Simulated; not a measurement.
VPPbO6: gradients before and after relaxing the atoms

Start: an entry of the Crystallography Open Database (COD), atoms as given.

Space group P2_1/c (No. 14); a = 5.5016, b = 9.8959, c = 8.5094 Å, β = 90.47°.

| site | Wyckoff | site symmetry | x | y | z |
| --- | --- | --- | --- | --- | --- |
| V | 4e | 1 | 0.3366 | 0.5884 | 0.4117 |
| P | 4e | 1 | 0.6626 | 0.3889 | 0.2146 |
| Pb | 4e | 1 | 0.8579 | 0.6823 | 0.0719 |
| O13 | 4e | 1 | 0.0810 | 0.6297 | 0.3310 |
| O17 | 4e | 1 | 0.6920 | 0.5709 | 0.5250 |
| O21 | 4e | 1 | 0.5190 | 0.5246 | 0.2266 |
| O25 | 4e | 1 | 0.8820 | 0.4226 | 0.1150 |
| O29 | 4e | 1 | 0.2560 | 0.6639 | 0.6210 |
| O33 | 4e | 1 | 0.4990 | 0.7804 | 0.3620 |

One atom of each set is listed.

All values are calculated (DFT, PBE, plane waves and PAW, scalar-relativistic, 420 eV cutoff, Γ-centred 4×2×3 k-points, Fermi–Dirac smearing 0.02 eV), not measured.

The largest force at the start is 1.0 eV/Å. Relaxing the ions at fixed cell moves them by 0.059 Å at most (atom 12, Pb) and 0.033 Å rms.

| site | moved (Å) | first shell before | first shell after | V_zz before (10²¹ V/m²) | η before |
| --- | --- | --- | --- | --- | --- |
| V | 0.012 | 4 O at 1.61–1.98 Å; also 2 O at 2.14–2.18 Å | 4 O at 1.64–1.97 Å; also 2 O at 2.15–2.17 Å | -7.92 | 0.73 |
| P | 0.021 | 4 O at 1.52–1.56 Å | 4 O at 1.53–1.57 Å | 1.87 | 0.68 |
| Pb | 0.059 | 7 O at 2.39–2.77 Å; also 1 O at 3.04 Å | 8 O at 2.41–3.00 Å; also 1 O at 3.26 Å | -10.81 | 0.75 |
| O13 | 0.043 | 1 V at 1.61 Å | 1 V at 1.64 Å | 3.44 | 0.11 |
| O17 | 0.024 | 1 V at 1.67 Å | 2 V at 1.68–2.17 Å, angle 97°; also 1 Pb at 2.60 Å | 2.28 | 0.56 |
| O21 | 0.026 | 1 P at 1.56 Å, 1 V at 1.98 Å, angle 126° | 1 P at 1.57 Å, 1 V at 1.96 Å, angle 126° | 8.70 | 0.46 |
| O25 | 0.030 | 1 P at 1.52 Å | 1 P at 1.53 Å | 8.14 | 0.42 |
| O29 | 0.023 | 1 P at 1.56 Å, 1 V at 1.98 Å, angle 128° | 1 P at 1.57 Å, 1 V at 1.97 Å, angle 129° | 9.18 | 0.65 |
| O33 | 0.037 | 1 P at 1.54 Å, 1 V at 2.14 Å, angle 118°; also 1 Pb at 2.68 Å | 1 P at 1.55 Å, 1 V at 2.15 Å, angle 117° | 7.71 | 0.55 |

(1) What are V_zz and η after the relaxation?

Answers

(1) 

| site | V_zz after | η after | change of V_zz |
| --- | --- | --- | --- |
| V | -7.43 | 0.57 | +0.49 |
| P | 2.02 | 0.75 | +0.15 |
| Pb | -9.84 | 0.78 | +0.97 |
| O13 | 3.20 | 0.21 | -0.24 |
| O17 | 1.74 | 0.58 | -0.54 |
| O21 | 8.92 | 0.41 | +0.22 |
| O25 | 8.57 | 0.38 | +0.43 |
| O29 | 9.53 | 0.61 | +0.35 |
| O33 | 8.18 | 0.51 | +0.47 |

The largest change of V_zz is on Pb, from -10.81 to -9.84. In per cent, |V_zz| changes by -6 on V, +8 on P, -9 on Pb, -24 to +6 on O (all sites that start above 0.5). Where |V_zz| stays above 0.1, η moves most on V, from 0.73 to 0.57.

Spin–orbit coupling is left out, which by the program's warning shifts gradients at and beside heavy atoms such as Pb by some per cent, and by up to a factor of two.

Cost: of two timed runs behind this (inputs of 36 atoms), the shorter took 33 s of wall time and the longer 2 min, on 4 threads of Arm Neoverse V2. Launch command: `dft run input.yaml --threads 4 --pin off --max-ram 8192MiB --backend cpu --events-out ev --progress --plain --runs-dir out`. The hosts were shared, so the times are rough. The program was a development build.
